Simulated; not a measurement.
## CuO (Tenorite) under changes of volume

One of the cells (10.135 Å³/atom); the others are scaled copies at fixed shape and fractional positions:

```
CELL_PARAMETERS angstrom
2.34185 -1.71130 0.00000
2.34185 1.71130 0.00000
-0.85003 0.00000 5.05787
ATOMIC_POSITIONS crystal
Cu 0.50000 0.00000 0.50000
Cu 0.00000 0.50000 0.00000
O 0.41840 0.58160 0.75000
O 0.58160 0.41840 0.25000
```

- Program: an electronic-structure code
- Functional: PBE
- Dispersion: D3(BJ)
- Potentials or basis: built-in PAW
- Cutoff: 420 eV (not typed: the program's choice for these potentials)
- k mesh: 10 × 10 × 5
- Occupations: fermi-dirac, width 0.05 eV
- Spin: no spin polarisation

| volume (Å³/atom) | energy over the lowest point (meV/atom) | pressure (GPa) | largest force (eV/Å) |
| --- | --- | --- | --- |
| 9.527 | ? | ? | ? |
| 9.730 | 12.68 | 9.2 | 0.128 |
| 9.932 | 3.81 | 5.0 | 0.199 |
| 10.135 | 0.00 | 1.2 | 0.264 |
| 10.338 | 0.70 | -2.2 | 0.323 |
| 10.540 | 5.45 | -5.2 | 0.378 |
| 10.743 | 13.80 | -7.9 | 0.428 |

Q: What does the run at 9.527 Å³/atom give?

A: Energy over the lowest point 27.25 meV/atom; pressure 13.9 GPa; largest force 0.051 eV/Å.

Worked out: A Birch-Murnaghan fit of order 3 (a polynomial in V^(-2/3)) to the other rows has its minimum at 10.20 Å³/atom with B0 = V·E''(V) = 173 GPa and B' = 4.8 at fixed shape and positions, which overstates the stiffness. It gives 27.30 meV/atom at 9.527 Å³/atom, against the run's 27.25, and -dE/dV = 14.0 GPa, against 13.9.

Energies are extrapolated to zero smearing.

Caveats: the run has no spin polarisation; pairwise dispersion overbinds metals, which lowers pressure and volume.

Run times: 7 timed runs behind this (PBE+D3(BJ) single point; inputs of 4 atoms) needed 4 to 5.8 s of wall time each (median 4.8 s), on 2 threads of Intel Xeon Platinum 8259CL (Skylake/Cascade Lake). Launch command: `dft run input.yaml --threads 2 --pin off --max-ram 5120MiB --backend cpu --events-out ev --progress --plain --runs-dir out`. The hosts were shared, so the times are rough. The program was a development build.
